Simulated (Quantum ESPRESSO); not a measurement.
# SiO2 (P4_2/mnm) in Quantum ESPRESSO: further runs

Aim: see how the results for SiO2 move with the level of theory and the settings. Levels: PBE, LDA. Tasks: phonons, dielectric tensor.

Everything below comes from runs of Quantum ESPRESSO 7.5. Logs are shortened: lines on timing, memory, paths and dates and some standing lists are left out, and cuts for length are marked.

## 1. The structure

The structure is tetragonal, space group P4_2/mnm (No. 136). The conventional cell has a = 4.233 Å, b = 4.233 Å, c = 2.693 Å, α = 90.00°, β = 90.00°, γ = 90.00°. Around Si (site symmetry mmm) lie 6 O at 1.78 to 1.84 Å. O (site symmetry m2m) is surrounded by 3 Si at 1.78 to 1.84 Å.

The cell comes from a database or a generator and needn't be the stable form of this composition.

## 2. Phonons, PBE

pw.in reads:

```
&CONTROL
  calculation = 'scf'
  prefix = 'pwscf'
  outdir = './tmp'
  pseudo_dir = './pseudo'
  tprnfor = .true.
  tstress = .true.
  disk_io = 'low'
/
&SYSTEM
  ibrav = 0
  celldm(1) = 8
  nat = 6
  ntyp = 2
  ecutwfc = 45
  ecutrho = 360
  nbnd = 24
  occupations = 'smearing'
  smearing = 'fd'
  degauss = 0.00367493
/
&ELECTRONS
  conv_thr = 1.2d-09
  electron_maxstep = 120
  mixing_beta = 0.5
/
ATOMIC_SPECIES
Si    28.0850 si_pbe_v1.uspp.F.UPF
O     15.9990 o_pbe_v1.2.uspp.F.UPF
CELL_PARAMETERS alat
  0.9999412561570   0.0000000000000   0.0000000000000
  0.0000000000000   0.9999412561570   0.0000000000000
  0.0000000000000   0.0000000000000   0.6362459835061
ATOMIC_POSITIONS crystal
Si     0.0000000000    0.0000000000    0.0000000000
Si     0.5000000000    0.5000000000    0.5000000000
O      0.8068390000    0.1931610000    0.5000000000
O      0.3068390000    0.3068390000    0.0000000000
O      0.1931610000    0.8068390000    0.5000000000
O      0.6931610000    0.6931610000    0.0000000000
K_POINTS automatic
4 4 6 1 1 1
```

relax.in reads:

```
&CONTROL
  calculation = 'vc-relax'
  prefix = 'pwscf'
  outdir = './tmp'
  pseudo_dir = './pseudo'
  tprnfor = .true.
  tstress = .true.
  disk_io = 'low'
  nstep = 40
  forc_conv_thr = 0.0001
  etot_conv_thr = 1d-06
/
&SYSTEM
  ibrav = 0
  celldm(1) = 8
  nat = 6
  ntyp = 2
  ecutwfc = 45
  ecutrho = 360
  nbnd = 24
  occupations = 'smearing'
  smearing = 'fd'
  degauss = 0.00367493
/
&ELECTRONS
  conv_thr = 1.2d-09
  electron_maxstep = 120
  mixing_beta = 0.5
/
&IONS
  ion_dynamics = 'bfgs'
/
&CELL
  cell_dynamics = 'bfgs'
  press = 0
  press_conv_thr = 0.2
/
ATOMIC_SPECIES
Si    28.0850 si_pbe_v1.uspp.F.UPF
O     15.9990 o_pbe_v1.2.uspp.F.UPF
CELL_PARAMETERS alat
  0.9999412561570   0.0000000000000   0.0000000000000
  0.0000000000000   0.9999412561570   0.0000000000000
  0.0000000000000   0.0000000000000   0.6362459835061
ATOMIC_POSITIONS crystal
Si     0.0000000000    0.0000000000    0.0000000000
Si     0.5000000000    0.5000000000    0.5000000000
O      0.8068390000    0.1931610000    0.5000000000
O      0.3068390000    0.3068390000    0.0000000000
O      0.1931610000    0.8068390000    0.5000000000
O      0.6931610000    0.6931610000    0.0000000000
K_POINTS automatic
4 4 6 1 1 1
```

scf2.in reads:

```
&CONTROL
  calculation = 'scf'
  prefix = 'pwscf'
  outdir = './tmp'
  pseudo_dir = './pseudo'
  tprnfor = .true.
  tstress = .true.
  disk_io = 'low'
/
&SYSTEM
  ibrav = 0
  celldm(1) = 8
  nat = 6
  ntyp = 2
  ecutwfc = 45
  ecutrho = 360
  nbnd = 24
  occupations = 'fixed'
/
&ELECTRONS
  conv_thr = 1d-13
  electron_maxstep = 120
  mixing_beta = 0.5
  startingpot = 'file'
  startingwfc = 'file'
/
ATOMIC_SPECIES
Si    28.0850 si_pbe_v1.uspp.F.UPF
O     15.9990 o_pbe_v1.2.uspp.F.UPF
CELL_PARAMETERS alat
  1.0010478963579   0.0000000000000   0.0000000000000
  0.0000000000000   1.0010478963579   0.0000000000000
  0.0000000000000   0.0000000000000   0.6355353795633
ATOMIC_POSITIONS crystal
Si     0.0000000000    0.0000000000    0.0000000000
Si     0.5000000000    0.5000000000    0.5000000000
O      0.8069856037    0.1930143963    0.5000000000
O      0.3069856037    0.3069856037    0.0000000000
O      0.1930143963    0.8069856037    0.5000000000
O      0.6930143963    0.6930143963    0.0000000000
K_POINTS automatic
4 4 6 1 1 1
```

ph.in reads:

```
phonons of SiO2
&INPUTPH
  prefix = 'pwscf'
  outdir = './tmp'
  tr2_ph = 1d-18
  fildyn = 'dyn'
  niter_ph = 90
  alpha_mix(1) = 0.7
  epsil = .true.
/
0.0000000000 0.0000000000 0.0000000000
```

dynmat.in reads:

```
&INPUT
  fildyn = 'dyn'
  asr = 'crystal'
  lperm = .true.
  filout = 'dynmat.disp'
  fileig = 'dynmat.eig'
/
```

dynmat_lo.in reads:

```
&INPUT
  fildyn = 'dyn'
  asr = 'crystal'
  filout = 'dynmat_lo.disp'
  fileig = 'dynmat_lo.eig'
  q(1) = 0
  q(2) = 0
  q(3) = 1
/
```

Potentials or basis: GBRV 1.5 PBE.

Started as:

```sh
OMP_NUM_THREADS=1 pw.x -in pw.in > pw.out
OMP_NUM_THREADS=1 pw.x -in relax.in > relax.out
OMP_NUM_THREADS=1 pw.x -in scf2.in > scf2.out
OMP_NUM_THREADS=1 ph.x -in ph.in > ph.out
OMP_NUM_THREADS=1 dynmat.x -in dynmat.in > dynmat.out
OMP_NUM_THREADS=1 dynmat.x -in dynmat_lo.in > dynmat_lo.out
```

pw.out:

```text
This program is part of the open-source Quantum ESPRESSO suite
     for quantum simulation of materials; please cite
[... 9 lines left out ...]
     --------------------
     sticks:   dense  smooth     PW     G-vecs:    dense   smooth      PW
     Sum        1829     917    277                37555    13305    2207

     Using Slab Decomposition

     bravais-lattice index     =            0
     lattice parameter (alat)  =       8.0000  a.u.
     unit-cell volume          =     325.7197 (a.u.)^3
     number of atoms/cell      =            6
     number of atomic types    =            2
     number of electrons       =        32.00
     number of Kohn-Sham states=           24
     kinetic-energy cutoff     =      45.0000  Ry
     charge density cutoff     =     360.0000  Ry
     scf convergence threshold =      1.2E-09
     mixing beta               =       0.5000
     number of iterations used =            8  plain     mixing
     Exchange-correlation= SLA  PW   PBE  PBE
                           (   1   4   3   4   0   0   0)

     celldm(1)=   8.000000  celldm(2)=   0.000000  celldm(3)=   0.000000
     celldm(4)=   0.000000  celldm(5)=   0.000000  celldm(6)=   0.000000

     crystal axes: (cart. coord. in units of alat)
               a(1) = (   0.999941   0.000000   0.000000 )
               a(2) = (   0.000000   0.999941   0.000000 )
               a(3) = (   0.000000   0.000000   0.636246 )

     reciprocal axes: (cart. coord. in units 2 pi/alat)
               b(1) = (  1.000059  0.000000  0.000000 )
               b(2) = (  0.000000  1.000059  0.000000 )
               b(3) = (  0.000000  0.000000  1.571719 )

     PseudoPot. # 1 for Si read from file:
     si_pbe_v1.uspp.F.UPF
     Pseudo is Ultrasoft + core correction, Zval =  4.0
     Generated by new atomic code, or converted to UPF format
     Using radial grid of  899 points,  6 beta functions with:
                l(1) =   0
                l(2) =   0
                l(3) =   1
                l(4) =   1
                l(5) =   2
                l(6) =   2
     Q(r) pseudized with  8 coefficients,  rinner =    0.900   0.900   0.900
                                                       0.900   0.900

     PseudoPot. # 2 for O  read from file:
     o_pbe_v1.2.uspp.F.UPF
     Pseudo is Ultrasoft + core correction, Zval =  6.0
     Generated by new atomic code, or converted to UPF format
     Using radial grid of  737 points,  5 beta functions with:
                l(1) =   0
                l(2) =   0
                l(3) =   1
                l(4) =   1
                l(5) =   2
     Q(r) pseudized with  8 coefficients,  rinner =    0.900   0.900   0.900
                                                       0.900   0.900

     atomic species   valence    mass     pseudopotential
     Si                4.00    28.08500     Si( 1.00)
     O                 6.00    15.99900     O ( 1.00)

     16 Sym. Ops., with inversion, found ( 8 have fractional translation)

   Cartesian axes

     site n.     atom                  positions (alat units)
         1        Si     tau(   1) = (   0.0000000   0.0000000   0.0000000  )
         2        Si     tau(   2) = (   0.4999706   0.4999706   0.3181230  )
         3        O      tau(   3) = (   0.8067916   0.1931497   0.3181230  )
         4        O      tau(   4) = (   0.3068210   0.3068210   0.0000000  )
         5        O      tau(   5) = (   0.1931497   0.8067916   0.3181230  )
         6        O      tau(   6) = (   0.6931203   0.6931203   0.0000000  )

     number of k points=     9  Fermi-Dirac smearing, width (Ry)=  0.0037
                       cart. coord. in units 2pi/alat
        k(    1) = (   0.1250073   0.1250073   0.1309766), wk =   0.1666667
        k(    2) = (   0.1250073   0.1250073   0.3929298), wk =   0.1666667
        k(    3) = (   0.1250073   0.1250073   0.6548830), wk =   0.1666667
        k(    4) = (   0.1250073   0.3750220   0.1309766), wk =   0.3333333
        k(    5) = (   0.1250073   0.3750220   0.3929298), wk =   0.3333333
        k(    6) = (   0.1250073   0.3750220   0.6548830), wk =   0.3333333
        k(    7) = (   0.3750220   0.3750220   0.1309766), wk =   0.1666667
        k(    8) = (   0.3750220   0.3750220   0.3929298), wk =   0.1666667
        k(    9) = (   0.3750220   0.3750220   0.6548830), wk =   0.1666667

     Dense  grid:    37555 G-vectors     FFT dimensions: (  50,  50,  32)

     Smooth grid:    13305 G-vectors     FFT dimensions: (  36,  36,  24)

     Check: negative core charge=   -0.000001

     Initial potential from superposition of free atoms

     starting charge      31.9987, renormalised to      32.0000
     Starting wfcs are   24 randomized atomic wfcs

     Self-consistent Calculation

     iteration #  1     ecut=    45.00 Ry     beta= 0.50
     Davidson diagonalization with overlap
     ethr =  1.00E-02,  avg # of iterations =  4.6

     total energy              =    -148.63168671 Ry
     estimated scf accuracy    <       1.13757676 Ry

     iteration #  2     ecut=    45.00 Ry     beta= 0.50
     Davidson diagonalization with overlap
     ethr =  3.55E-03,  avg # of iterations =  2.6

     total energy              =    -148.94141792 Ry
     estimated scf accuracy    <       0.09272734 Ry

     iteration #  3     ecut=    45.00 Ry     beta= 0.50
     Davidson diagonalization with overlap
     ethr =  2.90E-04,  avg # of iterations =  4.4

     total energy              =    -148.95432122 Ry
     estimated scf accuracy    <       0.00826834 Ry

     iteration #  4     ecut=    45.00 Ry     beta= 0.50
     Davidson diagonalization with overlap
     ethr =  2.58E-05,  avg # of iterations =  6.4

     total energy              =    -148.95488265 Ry
     estimated scf accuracy    <       0.00143322 Ry

     iteration #  5     ecut=    45.00 Ry     beta= 0.50
     Davidson diagonalization with overlap
     ethr =  4.48E-06,  avg # of iterations =  3.4

     total energy              =    -148.95522160 Ry
     estimated scf accuracy    <       0.00000451 Ry

     iteration #  6     ecut=    45.00 Ry     beta= 0.50
     Davidson diagonalization with overlap
     ethr =  1.41E-08,  avg # of iterations =  5.0

     total energy              =    -148.95523296 Ry
     estimated scf accuracy    <       0.00000249 Ry

     iteration #  7     ecut=    45.00 Ry     beta= 0.50
     Davidson diagonalization with overlap
     ethr =  7.78E-09,  avg # of iterations =  2.0

     total energy              =    -148.95523379 Ry
     estimated scf accuracy    <       0.00000071 Ry

     iteration #  8     ecut=    45.00 Ry     beta= 0.50
     Davidson diagonalization with overlap
     ethr =  2.21E-09,  avg # of iterations =  2.0

     total energy              =    -148.95523390 Ry
     estimated scf accuracy    <          4.9E-09 Ry

     iteration #  9     ecut=    45.00 Ry     beta= 0.50
     Davidson diagonalization with overlap
     ethr =  1.52E-11,  avg # of iterations =  3.4

     total energy              =    -148.95523391 Ry
     estimated scf accuracy    <          1.3E-09 Ry

     iteration # 10     ecut=    45.00 Ry     beta= 0.50
     Davidson diagonalization with overlap
     ethr =  3.99E-12,  avg # of iterations =  1.9

     End of self-consistent calculation

          k = 0.1250 0.1250 0.1310 (  1663 PWs)   bands (ev):

   -11.9505  -9.2805  -8.7301  -8.1451  -0.3477   3.1346   3.7489   4.6096
     4.6439   5.5240   6.5194   6.6224   7.1557   8.6191   8.9474   9.7177
    15.8489  17.3204  18.5854  18.9683  21.0238  22.1175  23.0394  23.2797

          k = 0.1250 0.1250 0.3929 (  1659 PWs)   bands (ev):

   -11.2789  -8.9932  -8.4085  -8.1022  -0.1015   2.6626   3.3864   4.2212
     4.5426   4.7505   5.1914   5.5379   6.0787   8.3841   8.5006   9.2316
    17.1683  19.5472  20.1176  20.7980  21.0853  22.7225  23.1868  23.5161

          k = 0.1250 0.1250 0.6549 (  1663 PWs)   bands (ev):

   -10.1461  -9.1153  -8.0716  -8.0451   0.1472   1.4455   2.7312   3.2504
     3.5542   4.2846   5.3267   6.1624   6.6118   7.6368   7.6741   8.1401
    18.0451  19.2554  20.3827  22.0294  22.3583  22.6752  23.1862  23.3840

          k = 0.1250 0.3750 0.1310 (  1665 PWs)   bands (ev):

   -11.3616 -10.3246  -8.5193  -8.1578   0.5081   1.8311   4.2296   5.1316
     5.3224   5.8782   6.5168   6.7595   6.9223   7.5321   8.7593   9.1050
    16.9533  17.7757  19.0072  19.4221  21.1025  21.6418  22.2822  23.5373

          k = 0.1250 0.3750 0.3929 (  1663 PWs)   bands (ev):

   -10.7466  -9.8409  -8.2883  -8.0786   0.8077   1.7787   2.8526   3.2339
     4.4597   4.9400   6.1678   6.6499   6.8365   7.8016   8.4018   8.9530
    17.7972  18.9413  20.2757  20.8977  21.5056  21.9622  22.7086  22.8247

          k = 0.1250 0.3750 0.6549 (  1653 PWs)   bands (ev):

    -9.7883  -9.3179  -8.1786  -8.1228   0.3467   1.0226   2.2187   2.8067
     3.3440   4.0017   6.1282   6.6832   7.2656   7.8306   8.0710   8.4769
    17.9296  18.4467  19.8498  20.5236  22.1946  22.5600  23.2520  23.7647

          k = 0.3750 0.3750 0.1310 (  1666 PWs)   bands (ev):

   -10.8851 -10.3186  -8.9569  -8.6097   1.4308   2.1934   4.1197   4.8548
     5.4951   6.0978   6.1299   6.6775   6.9759   7.7626   8.1036   8.6296
    17.1001  17.5334  19.6559  20.0200  21.5923  22.5191  23.0206  23.4522

          k = 0.3750 0.3750 0.3929 (  1656 PWs)   bands (ev):

   -10.3337  -9.8603  -8.6041  -8.3745   0.9646   1.1920   3.7029   3.7459
     4.1930   5.0681   5.3933   6.6031   7.4165   8.1248   8.2398   8.7938
    17.6455  18.0603  21.1864  21.4072  21.5683  22.0865  23.2778  23.4402

          k = 0.3750 0.3750 0.6549 (  1646 PWs)   bands (ev):

    -9.5648  -9.3520  -8.2117  -8.1997  -0.2272   0.0809   2.4429   2.5526
     3.9577   5.3481   5.5136   6.7334   7.9040   8.0468   8.2635   8.6119
    17.1559  17.3115  20.7651  21.1032  21.6230  21.8245  23.7364  24.1403

     the Fermi energy is    13.0494 ev

!    total energy              =    -148.95523391 Ry
     estimated scf accuracy    <          1.1E-10 Ry
     smearing contrib. (-TS)   =       0.00000000 Ry
     internal energy E=F+TS    =    -148.95523391 Ry

     The total energy is F=E-TS. E is the sum of the following terms:
     one-electron contribution =     -16.53987727 Ry
     hartree contribution      =      32.62895927 Ry
     xc contribution           =     -38.79714341 Ry
     ewald contribution        =    -126.24717250 Ry

     convergence has been achieved in  10 iterations

     Forces acting on atoms (cartesian axes, Ry/au):

     atom    1 type  1   force =     0.00000000    0.00000000    0.00000000
     atom    2 type  1   force =     0.00000000    0.00000000    0.00000000
     atom    3 type  2   force =     0.00008458   -0.00008458   -0.00000000
     atom    4 type  2   force =     0.00008458    0.00008458   -0.00000000
     atom    5 type  2   force =    -0.00008458    0.00008458    0.00000000
     atom    6 type  2   force =    -0.00008458   -0.00008458   -0.00000000

     Total force =     0.000239     Total SCF correction =     0.000006

     Computing stress (Cartesian axis) and pressure

          total   stress  (Ry/bohr**3)                   (kbar)     P=        1.36
   0.00002653   0.00000000   0.00000000            3.90        0.00        0.00
   0.00000000   0.00002653   0.00000000            0.00        3.90        0.00
   0.00000000   0.00000000  -0.00002522            0.00        0.00       -3.71

=------------------------------------------------------------------------------=
   JOB DONE.
=------------------------------------------------------------------------------=
```

It took 13 min on 1 thread of Intel Xeon at 2.50GHz (Skylake/Cascade Lake), shared host; peak memory 0.18 GiB.

Results:

```yaml
Free_energy: -2026.6394 eV
Relaxed_volume: 8.05 Å³/atom
Relaxed_cell: a = 4.238 Å, b = 4.238 Å, c = 2.690 Å, α = 90.00°, β = 90.00°, γ = 90.00°
Space_group_after_relaxing_to_0.05_Å: P4_2/mnm (No. 136)
Pressure_after_relaxing: 0.0 GPa
Electronic_dielectric_tensor_diagonal: 3.42, 3.42, 3.59
Born_charges_mean_of_the_diagonal: Si +3.94; O -1.97 e
Highest_phonon_frequency_at_Γ_LO-TO_splitting_left_out: 905 cm⁻¹
Static_dielectric_tensor_diagonal: 13.17, 13.17, 9.44
```

The path:
```tsv
step	energy change (eV)	largest force (eV/Å)	pressure (GPa)	volume (Å³)
1	0.0000	0.0031	0.14	48.27
2	-0.0001	0.0153	0.00	48.30
3	-0.0002	0.0081	0.04	48.31
4	-0.0002	0.0030	-0.02	48.32
5	-0.0002	0.0001	0.00	48.32
```

Final structure:
```
Si O
1.0
     4.23785    0.00000    0.00000
     0.00000    4.23785    0.00000
     0.00000    0.00000    2.69049
Si O
2 4
Direct
  0.00000 0.00000 0.00000
  0.50000 0.50000 0.50000
  0.80699 0.19301 0.50000
  0.30699 0.30699 0.00000
  0.19301 0.80699 0.50000
  0.69301 0.69301 0.00000
```

Phonon frequencies in cm⁻¹ (negative: imaginary):
| q point | frequencies |
| --- | --- |
| (0.000, 0.000, 0.000) | -3 -3 -3 222 369 425 425 532 532 558 558 573 627 719 722 797 797 905 |

Electronic dielectric tensor:
```
3.42 0.00 0.00
0.00 3.42 0.00
0.00 0.00 3.59
```

Born effective charge tensors (e):
atom 1, Si
```
3.85 0.41 0.00
0.41 3.85 0.00
0.00 0.00 4.11
```
atom 2, Si
```
 3.85 -0.41  0.00
-0.41  3.85  0.00
 0.00  0.00  4.11
```
atom 3, O
```
-1.93  0.61  0.00
 0.61 -1.93  0.00
 0.00  0.00 -2.05
```
atom 4, O
```
-1.93 -0.61  0.00
-0.61 -1.93  0.00
 0.00  0.00 -2.05
```
atom 5, O
```
-1.93  0.61  0.00
 0.61 -1.93  0.00
 0.00  0.00 -2.05
```
atom 6, O
```
-1.93 -0.61  0.00
-0.61 -1.93  0.00
 0.00  0.00 -2.05
```

Optical modes at Γ, degenerate ones joined, polar ones without the macroscopic field:
```
cm⁻¹  components  symmetry  active in  IR intensity, summed ((D/Å)²/amu)
 222           1       B1g      Raman                               0.00
 369           1       B1u     silent                               0.00
 425           2        Eu         IR                              72.44
 532           2        Eu         IR                               1.75
 558           2        Eg      Raman                               0.00
 573           1       A2g     silent                               0.00
 627           1       A2u         IR                              52.16
 719           1       A1g      Raman                               0.00
 722           1       B1u     silent                               0.00
 797           2        Eu         IR                              22.23
 905           1       B2g      Raman                               0.00
```

Zone-centre frequencies without and with the macroscopic field along z (cm⁻¹):
```csv
,optical modes in rising order
without,222 369 425 425 532 532 558 558 573 627 719 722 797 797 905
with the field,222 369 425 425 532 532 558 558 573 719 722 797 797 905 1017
```

Static dielectric tensor, electrons and zone-centre modes:
```
13.17  0.00  0.00
 0.00 13.17  0.00
 0.00  0.00  9.44
```

(Part 1 of 4 ends here.)
